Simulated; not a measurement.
Runs of the program on CaGe2Pd2. The structure is tetragonal, space group I4/mmm (No. 139). The conventional cell has a = 4.309 Å, b = 4.309 Å, c = 10.112 Å, α = 90.00°, β = 90.00°, γ = 90.00°. Pd (site symmetry -4m2) is surrounded by 4 Ge at 2.50 Å. Around Ge (site symmetry 4mm) lie 1 Ge at 2.50 Å and 4 Pd at 2.50 Å. Around Ca (site symmetry 4/mmm) lie 8 Ge at 3.29 Å and 8 Pd at 3.32 Å. The cell is a database's computed one.

```tsv
task	level	spin	cell	k mesh	points for each segment of the path	gap on the mesh (eV)	pressure (GPa)	relaxed volume (Å³/atom)	largest force (eV/Å)
relaxation of cell and atoms	PBEsol	off	relaxed	9 × 9 × 9	-	-	0.0	(b)	-
band structure	PBEsol	off	as given	9 × 9 × 9	14	none	-2.1	-	0.14
band structure	BLYP	off	as given	9 × 9 × 9	14	none	7.9	-	0.25
band structure	PBEsol	SOC, no magnetisation	as given	7 × 7 × 7	14	none	-2.1	-	0.13
relaxation of cell and atoms	revPBE	off	relaxed	9 × 9 × 9	-	-	0.0	(a)	-
```

Alike in all rows: potentials or basis built-in PAW; cutoff (eV) 420; smearing fermi-dirac 0.05 eV.

Question: Estimate the missing entries.

Answer: (a) 19.73; (b) 18.38.

Caveats: the PAW data sets come from PBE, with cores solved anew for the run's functional, which leaves a small shift of forces and pressure; the plane-wave basis is chosen anew once the cell has moved, so the energies of steps on either side of that aren't comparable (some runs).

A k mesh can miss the band edges, and rows without SOC leave out spin-orbit coupling on Ge, Pd.

A gap of «none» marks a metal or a gap under the smearing width.

Runs at the PBE level aren't shown here.

Wall-clock times with 5 atoms in the input: PBEsol band structure, 9.7 s; BLYP band structure, 9.7 s; PBEsol cell relaxation, 20 s; revPBE cell relaxation, 20 s; PBEsol band structure with spin-orbit coupling, 1.8 min. They ran on 2 threads of Intel Xeon 6975P-C (Granite Rapids). The times give a sense of scale, and aren't a controlled comparison. The hosts were shared, and the program was a development build.
